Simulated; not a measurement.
## YTiGe from LDA upwards

The starting cell is an entry of the Crystallography Open Database (2000):

```xyz
6
Lattice="4.0490 0.0000 0.0000 0.0000 4.0490 0.0000 0.0000 0.0000 7.6300" Properties=species:S:1:pos:R:3 pbc="T T T"
Y     2.0245    0.0000    5.0205
Y     0.0000    2.0245    2.6095
Ti    0.0000    0.0000    0.0000
Ti    2.0245    2.0245    0.0000
Ge    2.0245    0.0000    1.9609
Ge    0.0000    2.0245    5.6691
```

Atoms and cell were relaxed at zero pressure with plane-wave PAW DFT (one set of PAW datasets, made under PBE, for all functionals; 420 eV, r2SCAN 500 eV; 8×8×4 Γ-centred mesh, fermi-dirac occupations of width 0.100 eV; no spin polarisation, no spin-orbit coupling, no dispersion correction), keeping the symmetry (P4/nmm, No. 129).

Question: How do the functionals compare with each other and with the entry?

Answer: The relaxed conventional cells:

```
functional  a (Å)  c (Å)  volume (Å³/atom)
       LDA  3.966  7.525             19.73
    PBEsol  4.011  7.588             20.35
       PBE  4.065  7.673             21.13
    r2SCAN  4.060  7.644             21.00
 the entry  4.049  7.630             20.85
```

LDA gives the smallest volume and PBE the largest, 7.1 % more, the usual order, since LDA overbinds and PBE's gradient terms loosen the lattice. Against the entry's volume: LDA -5.4 %, PBEsol -2.4 %, PBE +1.3 %, r2SCAN +0.7 %; r2SCAN comes nearest.

Caveats: each relaxation keeps the start's symmetry, so a distorted cell may lie lower; computed cells are at 0 K with fixed nuclei, while the entry holds thermal expansion, often some tenths of a per cent in volume and more in soft crystals.

Time and hardware: 5 timed runs behind this (inputs of 6 atoms) took 59 s to 2.1 min of wall time each (median 60 s), on 2 threads of Arm Neoverse V1. Launch command: `dft run input.yaml --threads 2 --pin off --max-ram 5632MiB --backend cpu --events-out ev --progress --plain --runs-dir out`. The hosts were shared with other jobs. The program was a development build.
